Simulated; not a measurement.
Crystal: CuO.

```
Cu O
1.0
     1.99097   -2.15355    0.00000
     1.99097    2.15355    0.00000
     0.00000    0.00000    5.15593
Cu O
2 2
Direct
  0.50000 0.00000 0.00000
  0.00000 0.50000 0.50000
  0.50000 0.50000 0.25000
  0.50000 0.50000 0.75000
```

Measurements of this composition are mostly on another form, of space group No. 15.

| Item | Value |
| --- | --- |
| Program | unnamed code |
| Task | relaxation of cell and atoms |
| Functional | PBEsol |
| Potentials or basis | all-electron LAPW, scalar-relativistic |
| Basis error allowed | 0.002 eV/atom |
| k mesh | 9 × 9 × 5 |
| Occupations | fermi-dirac, width 0.05 eV |
| Spin | no spin polarisation |

At the start: volume 11.05 Å³/atom.

How do energy, volume and symmetry change on relaxing?

Over 8 steps the energy falls by 9.4 meV/atom and the volume is 10.67 Å³/atom (-3.5 %); space group P4_2/mmc (No. 131, to 0.05 Å).

The path:
| step | energy change (eV) | largest force (eV/Å) | volume (Å³) |
| --- | --- | --- | --- |
| 1 | 0.0000 | 0.0000 | 44.21 |
| 2 | -0.0243 | 0.0000 | 43.43 |
| 3 | -0.0350 | 0.0000 | 42.51 |
| 4 | -0.0374 | 0.0000 | 42.67 |
| 5 | -0.0375 | 0.0000 | 42.67 |
| 6 | -0.0377 | 0.0000 | 42.67 |
| 7 | -0.0378 | 0.0000 | 42.67 |
| 8 | -0.0378 | 0.0000 | 42.67 |

Final structure:
```
CELL_PARAMETERS angstrom
2.04681 -2.04774 0.00000
2.04681 2.04774 0.00000
0.00000 0.00000 5.09002
ATOMIC_POSITIONS crystal
Cu 0.50000 0.00000 0.00000
Cu 0.00000 0.50000 0.50000
O 0.50000 0.50000 0.25000
O 0.50000 0.50000 0.75000
```

Caveat: the run has no spin polarisation.

Timing: the PBEsol cell relaxation behind this (4 atoms in its input) took 93 s (wall time) on 2 threads of Arm Neoverse V2, with a peak memory of 0.66 GiB. Command: `dft run input.yaml --threads 2 --pin off --max-ram 8192MiB --backend cpu --events-out ev --progress --plain --runs-dir out`. The host was shared, and the program was a development build.
